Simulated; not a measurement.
MoIr at several levels of theory

One geometry, relaxed with PBE, and single points on it; plane waves with PAW potentials, scalar-relativistic unless the row names spin-orbit coupling. No spin polarisation. Meshes are on the primitive cell of 4 atoms. Gaps are the least over mesh and band path; pressure is positive in compression. Smearing is Gaussian, 0.10 eV.

```cif
data_structure
_symmetry_space_group_name_H-M 'Pmma'
_symmetry_Int_Tables_number 51
_cell_length_a 4.4558
_cell_length_b 2.7734
_cell_length_c 4.8430
_cell_angle_alpha 90.000
_cell_angle_beta 90.000
_cell_angle_gamma 90.000
_cell_volume 59.85
loop_
_atom_site_label
_atom_site_type_symbol
_atom_site_symmetry_multiplicity
_atom_site_Wyckoff_symbol
_atom_site_fract_x
_atom_site_fract_y
_atom_site_fract_z
_atom_site_occupancy
Mo1 Mo 2 e 0.25000 0.00000 0.17052 1
Ir1 Ir 2 f 0.25000 0.50000 0.67546 1
```

```csv
level,cutoff (eV),k mesh,gap (eV),pressure (GPa),rough cost with bands (core-min)
PBE,420,10×16×10,0,0.0,2
```

Question: What do r2SCAN, PBE with spin-orbit coupling, LDA give on the same cell?

Answer:
| level | cutoff (eV) | k mesh | gap (eV) | pressure (GPa) | rough cost with bands (core-min) |
| --- | --- | --- | --- | --- | --- |
| r2SCAN | 500 | 10×16×10 | 0 | -5.1 | 4 |
| PBE with spin-orbit coupling | 420 | 10×16×10 | 0 | 0.1 | 7 |
| LDA | 420 | 10×16×10 | 0 | -14.7 | 1.9 |

Spin-orbit coupling is left out except in a row that names it, which matters for the bands of heavy elements.